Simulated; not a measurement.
**Spin–orbit splittings in ZrIr**

```xyz
2
Lattice="3.3180 0.0000 0.0000 0.0000 3.3180 0.0000 0.0000 0.0000 3.3180" Properties=species:S:1:pos:R:3 pbc="T T T"
Zr    1.6590    1.6590    1.6590
Ir    0.0000    0.0000    0.0000
```

Atom numbers follow the list: Zr1, Ir2.

The cell is COD entry 1523583, as deposited and not checked against the literature; nothing was relaxed.

Spin polarisation is left out, and whether a magnetic state lies lower isn't shown here.

Levels of theory: DFT, PBE, all-electron LAPW, scalar-relativistic; DFT, PBE, all-electron LAPW, Dirac equation with spin-orbit coupling.

The runs use a Γ-centred 10×10×10 k mesh, Fermi–Dirac smearing of 0.05 eV, basis error target 0.25 meV/atom, no spin polarisation.

Levels between -8 and 5 eV, each run counted from its own valence-band top where it has a gap, else its Fermi level. Scalar levels are listed once for both spins; with the coupling every spinor state is counted. Levels near the edges of the range can cross them.

**Question.** At Γ (0.000, 0.000, 0.000) the scalar-relativistic levels are -5.34 (×2), -2.40 (×3), 1.27 (×2), 4.17 (×3). What are they with spin–orbit coupling?

**Answer.** -5.40 (×4), -2.62 (×4), -2.00 (×2), 1.32 (×4), 4.11 (×4), 4.40 (×2).

**Question.** At R (0.500, 0.500, 0.500) the scalar-relativistic levels are -3.56 (×3), -2.46 (×3), -0.65 (×2), 2.73, 4.46 (×2). What are they with spin–orbit coupling?

**Answer.** -3.81 (×4), -3.33 (×2), -2.97 (×2), -2.23 (×4), -0.59 (×4), 2.73 (×2), 4.49 (×4).

**Question.** At X (0.000, 0.500, 0.000) the scalar-relativistic levels are -5.09, -3.93, -3.86, -2.53 (×2), -1.74, -1.36, -0.19, 0.51 (×2), 2.78, 4.85. What are they with spin–orbit coupling?

**Answer.** -5.12 (×2), -4.10 (×2), -3.89 (×2), -2.89 (×2), -2.36 (×2), -1.57 (×2), -1.33 (×2), -0.09 (×2), 0.38 (×2), 0.66 (×2), 2.81 (×2), 4.87 (×2).

Cost: of two timed runs behind this (inputs of 2 atoms), the shorter took 41 s of wall time and the longer 9.6 min, on one thread of Arm Neoverse V1 (where recorded). Launch command of the longer: `dft run input.yaml --threads 1 --pin off --max-ram 2048MiB --backend cpu --events-out ev --progress --plain --runs-dir out`. Some hosts were shared, and the program was a development build.
